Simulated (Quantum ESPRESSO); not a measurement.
WO2:

```
W O
1.0
     4.86000    0.00000    0.00000
     0.00000    4.86000    0.00000
     0.00000    0.00000    2.77000
W O
2 4
Direct
  0.00000 0.00000 0.00000
  0.50000 0.50000 0.50000
  0.30000 0.30000 0.00000
  0.20000 0.80000 0.50000
  0.70000 0.70000 0.00000
  0.80000 0.20000 0.50000
```

Program: Quantum ESPRESSO 7.5. Alike in all runs: task single point; potentials or basis PseudoDojo 0.4.1 SR LDA stringent; spin collinear, ferromagnetic start; W d U = 2 eV; cell as given; k mesh 3 × 3 × 5; cutoff (eV) 1687; smearing gaussian 0.05 eV; the mesh is coarse, so values aren't converged.

Order these runs on this cell by their pressure, lowest first.
A. level LDA+U; form of the LDA correlation PW92
B. level revPBE+U
C. level PBE+U
D. level PBEsol+U

A (6.1 GPa), D (14.0 GPa), C (23.7 GPa), B (27.5 GPa).

Caveats: all runs use coarse meshes; the potentials were made for another functional, which shifts forces and pressure (some runs).

Wall-clock times with 6 atoms in the input: PBEsol+U single point, 90 s; PBE+U single point, 94 s; revPBE+U single point, 98 s; LDA+U single point, 9.8 min. They ran on 2 MPI ranks of Arm Neoverse V2. The times give a sense of scale, and aren't a controlled comparison. The hosts were shared, so the times are rough.
